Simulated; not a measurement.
# ScS: pressure and energy less free atoms against volume scale

Results calculated with an electronic-structure code, not measured. Periodic Kohn-Sham DFT of a crystal at fixed atoms, scaled to volume_scale times the given cell; pressure positive in compression, energy less spherical unpolarised free atoms, largest_vzz the field gradient of largest size among the nuclei.

The cell before it is scaled or strained (space group Fm-3m, No. 225):
```
ScS
1.0
      0.0000     2.6088     2.6088
      2.6088     0.0000     2.6088
      2.6088     2.6088     0.0000
Sc S
1 1
Direct
  0.50000 0.50000 0.50000
  0.00000 0.00000 0.00000
```

Settings of every row: method all-electron LAPW; functional PBE; relativity scalar; k mesh 11x11x11; filling fermi-dirac; smearing width 0.05 eV; basis error target 0.25 meV/atom; nucleus gaussian.

Atom start moment: 0 on all atoms.

Limits: the cell comes from a prototype or a list of computed structures and needn't be the stable phase.

```csv
row,volume scale,V (Å³/atom),pressure (GPa),energy less free atoms (eV/atom)
1,0.9405,16.699,7.006,-6.1926
2,0.97,17.222,?,?
3,1,17.755,0.036,-6.2146
4,1.03,18.288,-2.728,-6.21
5,1.06,18.82,-5.085,-6.1969
```

Question: what pressure and energy less free atoms should row 2 give?

Worked fit of pressure. Take u = (V_r/V)^(2/3) − 1 with V_r = 18.021 Å³ an atom, which is twice the finite (Eulerian) strain; such expansions in the strain, on which the Birch-Murnaghan equation of state is built, carry the rest volume and the bulk modulus. The shown rows have u = 0.0521, 0.00996, -0.00976, -0.02851. Least squares give pressure = −1.3996 + 140.557 × u + 398.61 × u² GPa; a straight line predicts inner rows, each left out in turn, worse (root mean square 0.39 against 0.011 GPa). The rows lie off it by 0.001, -0.004, 0.005, -0.002 (root mean square 0.0034 GPa). The pressure vanishes at u = 0.0097, or V = 17.76 Å³ an atom, and there the bulk modulus at fixed shape and fractions is B = −V dP/dV = (2/3)(1 + u) dP/du = 99.8 GPa. The withheld row has u = 0.0307, so the fit gives −1.3996 + 140.557 × (0.0307) + 398.61 × (0.0307)² = 3.291 GPa.

The calculation gave 3.276 GPa. The fit lies 0.015 GPa (0.12 % of the column's range) above it; its largest miss of a shown row is 0.005 GPa.

Worked fit of energy less free atoms. Take u = (V_r/V)^(2/3) − 1 with V_r = 18.021 Å³ an atom, which is twice the finite (Eulerian) strain; such expansions in the strain, on which the Birch-Murnaghan equation of state is built, carry the rest volume and the bulk modulus. The shown rows have u = 0.0521, 0.00996, -0.00976, -0.02851. Least squares give energy less free atoms = −6.21346 − 0.234 × u + 12.178 × u² eV/atom; a straight line predicts inner rows, each left out in turn, worse (root mean square 0.012 against 3.9e-05 eV/atom). All shown rows lie on it to the printed digit. Its lowest point lies at u = 0.0096, or V = 17.76 Å³ an atom, and the curvature there gives the bulk modulus at fixed shape and fractions, B = (4/9)(1 + u)² E″(u)/V = 99.5 GPa. The withheld row has u = 0.0307, so the fit gives −6.21346 − 0.234 × (0.0307) + 12.178 × (0.0307)² = -6.2092 eV/atom.

The calculation gave -6.2093 eV/atom. The fit lies 0.0001 eV/atom (0.45 % of the column's range) above it, one unit of the last digit.

Cost: 5 timed runs behind this (inputs of 2 atoms) needed 6.8 to 10 s of wall time each (median 7.1 s), on one thread (processor not recorded). The program was a development build.
